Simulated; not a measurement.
## InGaP2: the effect of functional

The system is InGaP2.

```xyz
4
Lattice="2.0541 1.1859 6.7216 -2.0541 1.1859 6.7216 0.0000 -2.3718 6.7216" Properties=species:S:1:pos:R:3 pbc="T T T"
In    0.0000    0.0000   10.0775
Ga    0.0000    0.0000   20.1605
P     0.0000    0.0000    7.4619
P     0.0000    0.0000   17.7537
```

The cell comes from a database or a generator and needn't be the stable form of this composition.

The cell isn't the ideal one: volume scaled by 1.04.

Alike in all runs:

| Quantity | Value |
| --- | --- |
| Program | unnamed code |
| Task | single point |
| Potentials or basis | built-in PAW |
| k mesh | 8 × 8 × 8 |
| Occupations | fermi-dirac, width 0.05 eV |
| Spin | no spin polarisation |

```csv
functional,cutoff,gap on the mesh (eV),pressure (GPa),largest force (eV/Å)
LDA,420 eV (not typed: the program's choice for these potentials),?,?,?
PBEsol,420 eV (not typed: the program's choice for these potentials),0.27,-4.8,0.08
r2SCAN,500 eV (not typed: the program's choice for these potentials),0.72,-4.4,0.10
```

**Question.** What does the run with functional LDA give?

**Answer.** gap on the mesh 0.16 eV; pressure -6.4 GPa; largest force 0.10 eV/Å.

Caveats: spin-orbit coupling is left out, which moves the levels of the heavy elements; the PAW data sets come from PBE, with cores solved anew for the run's functional, which leaves a small shift of forces and pressure.

A k mesh can miss the band edges.

Wall-clock times with 4 atoms in the input: PBEsol single point, 8 s; LDA single point, 11 s; r2SCAN single point, 17 s. They ran on one thread of Intel Xeon at 2.3 GHz. Launch command: `dft run input.yaml --threads 1 --pin off --max-ram 3584MiB --backend cpu --events-out ev --progress --plain --runs-dir out`. Each time covers all that its run computed. The hosts were shared, and the program was a development build.
